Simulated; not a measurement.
# Equation of state of TiRh

```
Ti Rh
1.0
     2.98800    0.00000    0.00000
     0.00000    2.98800    0.00000
     0.00000    0.00000    3.35000
Ti Rh
1 1
Cartesian
  1.4940 1.4940 1.6750
  0.0000 0.0000 0.0000
```

The cell is COD entry 1523124, as deposited and not checked against the literature; nothing was relaxed.

Spin polarisation is left out, and whether a magnetic state lies lower isn't shown here.

All numbers are computed: DFT, PBE, all-electron LAPW, scalar-relativistic; DFT, PBE, PAW with the program's default frozen-core files, scalar-relativistic.

For LAPW: a Γ-centred 11×11×10 k mesh, Fermi–Dirac smearing of 0.05 eV, basis error target 1 meV/atom, no spin polarisation. PAW takes a cutoff of 420 eV at this cell. The runs share mesh, smearing and spin set-up. Plane-wave (PAW) pressures include the program's estimate of the Pulay term.

The cell above is scaled evenly, with fractional coordinates and shape held.

```csv
V/V(cell),V (Å³/atom),"P, LAPW (GPa)","P, PAW (GPa)","free energy over the lowest listed, PAW (meV/atom)"
0.9405,14.065,14.02,14.04,38.5
0.9700,14.506,?,?,?
1.0000,14.955,0.53,0.55,0.0
1.0300,15.403,-4.79,-4.78,6.1
1.0600,15.852,-9.31,-9.29,26.0
```

Task: Fill in the row V/V(cell) = 0.9700.

Result: P, LAPW (GPa) = 6.78, P, PAW (GPa) = 6.81, free energy over the lowest listed, PAW (meV/atom) = 10.1.

Task: What do Birch–Murnaghan fits to the pressures give?

Result: LAPW: V0 = 15.00 Å³/atom, B0 = 190 GPa, B0′ = 4.4; PAW: V0 = 15.00 Å³/atom, B0 = 190 GPa, B0′ = 4.4.

PAW's V0 lies 0.01 % from the all-electron value and its B0 0.0 %. With shape and internal coordinates held, B0 is an upper bound to the relaxed modulus.

Timing: 10 timed runs behind this (inputs of 2 atoms) took 4 to 27 s of wall time each (median 18 s), on one thread (processor not recorded). The program was a development build.
